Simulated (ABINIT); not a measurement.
A run of ABINIT 10.8.3 (patched build) is set up as follows.

Contents of run.abi:

```
# Datasets: ground state, then fixed potential
ndtset 2

# Pseudopotentials
pp_dirpath "./"
pseudos "Si.upf, C.upf"

# Structure
acell 3.0815713524 3.0815713524 3.0815713524 Angstrom
rprim
     0.0000000000     0.7071067812     0.7071067812
     0.7071067812     0.0000000000     0.7071067812
     0.7071067812     0.7071067812     0.0000000000
ntypat 2
znucl 14 6
natom 2
typat 1 2
xred
     0.0000000000     0.0000000000     0.0000000000
     0.7500000000     0.7500000000     0.7500000000

# Plane-wave basis
ecut 49.0

# Exchange and correlation
ixc -497498
usekden 1
nc_xccc_gspace 1
boxcutmin 3.0

# Bands and occupations
occopt 3
tsmear 0.00183747

# SCF cycle
nstep 100

# Output
iomode 3
prtwf 0
prteig 0
prtebands 0
enunit 1
prtden1 1
prtkden1 1

# Dataset 1
kptopt1 1
ngkpt1 10 10 10
nshiftk1 1
shiftk1 0.0 0.0 0.0
nband1 8
tolvrs1 1.0e-9

# Dataset 2: bands along G-X-W-K-G-L-U-W-L-K
iscf2 -2
getden2 1
getkden2 1
nband2 12
nbdbuf2 2
tolwfr2 1.0e-12
kptopt2 -9
ndivsm2 5
prteig2 1
prtvol2 -3
kptbounds2
     0.0000000000     0.0000000000     0.0000000000
     0.5000000000     0.0000000000     0.5000000000
     0.5000000000     0.2500000000     0.7500000000
     0.3750000000     0.3750000000     0.7500000000
     0.0000000000     0.0000000000     0.0000000000
     0.5000000000     0.5000000000     0.5000000000
     0.6250000000     0.2500000000     0.6250000000
     0.5000000000     0.2500000000     0.7500000000
     0.5000000000     0.5000000000     0.5000000000
     0.3750000000     0.3750000000     0.7500000000
```

Potentials or basis: unnamed-code NC PBE.

Launch:

```sh
$ abinit run.abi > log 2>&1
```

Question: Predict the pressure.

Answer: 3.8 GPa.

Question: Estimate the band gap on the k mesh.

Answer: 1.59 eV, indirect (least direct gap 5.02 eV).

Question: Predict the band gap along the path.

Answer: 1.59 eV, indirect (least direct gap 5.02 eV).

Levels at the corners of the path, in eV from the valence-band top:
```tsv
point	band 1	band 2	band 3	band 4	band 5	band 6	band 7	band 8
Γ	-16.50	0.00	0.00	0.00	6.31	7.64	7.64	7.64
X	-11.39	-8.32	-3.43	-3.43	1.59	4.57	15.05	15.05
W	-11.18	-7.55	-5.27	-4.93	5.73	9.91	9.94	10.42
K	-11.41	-7.79	-5.83	-2.80	3.40	8.26	12.62	13.28
Γ	-16.50	0.00	0.00	0.00	6.31	7.64	7.64	7.64
L	-12.88	-9.03	-1.16	-1.16	5.57	7.63	7.63	10.90
U	-11.41	-7.79	-5.83	-2.80	3.40	8.26	12.62	13.28
W	-11.18	-7.55	-5.27	-4.93	5.73	9.91	9.94	10.42
L	-12.88	-9.03	-1.16	-1.16	5.57	7.63	7.63	10.90
K	-11.41	-7.79	-5.83	-2.80	3.40	8.26	12.62	13.28
```

Caveat: a meta-GGA on potentials with a model core is unreliable; the potentials were made for another functional, which shifts forces and pressure. r2SCAN opens gaps a little over a GGA but as a rule still falls short of measured ones.

Cost: the r2SCAN band structure behind this (2 atoms in its input) needed 12 min (wall time) on one thread of Arm Neoverse V1. The host was shared with other jobs, which can slow a run.
